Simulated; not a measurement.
Wanted: the native input for a run.

```
Task                : elastic constants
Functional          : PBE
Potentials or basis : all-electron LAPW, scalar-relativistic
Cutoff              : 275 eV (chosen from the basis error)
Basis error allowed : 0.001 eV/atom
k mesh              : 6 × 6 × 6
Occupations         : fermi-dirac, width 0.05 eV
Spin                : no spin polarisation
```

Crystal: HfPd.

```xyz
2
Lattice="3.3056 0.0000 0.0000 0.0000 3.3056 0.0000 0.0000 0.0000 3.3056" Properties=species:S:1:pos:R:3 pbc="T T T"
Hf    0.0000    0.0000    0.0000
Pd    1.6528    1.6528    1.6528
```

The cell comes from a database or a generator and needn't be the stable form of this composition.

These files were run (other wordings do the same):

input.yaml

```yaml
crystal:
  lattice:
    - [3.30558441, 0.0, 0.0]
    - [0.0, 3.30558441, 0.0]
    - [0.0, 0.0, 3.30558441]
  atoms:
    - { symbol: Hf, position: [0.0, 0.0, 0.0] }
    - { symbol: Pd, position: [0.5, 0.5, 0.5] }
kpoints:
  mp_grid: { grid: [6, 6, 6] }
scf:
  occupations: { method: fermi_dirac, width: 0.05 }
hamiltonian:
  xc: pbe
  pseudopotentials: { kind: all_electron, lapw: { basis_error: 0.001 } }
output:
  forces: true
  stress: true
elastic:
  mode: relaxed_ion
  stencil: two_point
```

Potentials or basis: all-electron LAPW, scalar-relativistic.

Command:

```sh
$ dft run input.yaml --threads 1 --pin off --max-ram 3072MiB --backend cpu --events-out ev --progress --plain --runs-dir out
```

Results of the run:

```yaml
Pressure: 3.6 GPa
Band_gap_on_the_k_mesh: none (metal or under the smearing width)
Elastic_constants_C11_C12_C44: 50, 217, 42 GPa
Voigt_bulk_modulus: 161 GPa
```

Caveat: the k mesh is thin for a metal, which can move the energy by tens of meV per atom; a metal's response needs a denser mesh; the cell is more than 3 GPa from zero pressure, which shifts response properties; the elastic tensor has a negative eigenvalue, so either the cell is unstable as it stands or the mesh is too thin.

Run time: 89 s on 1 thread of Intel(R) Xeon(R) Platinum 8488C (Sapphire Rapids), on a shared host, peak memory 0.45 GiB.
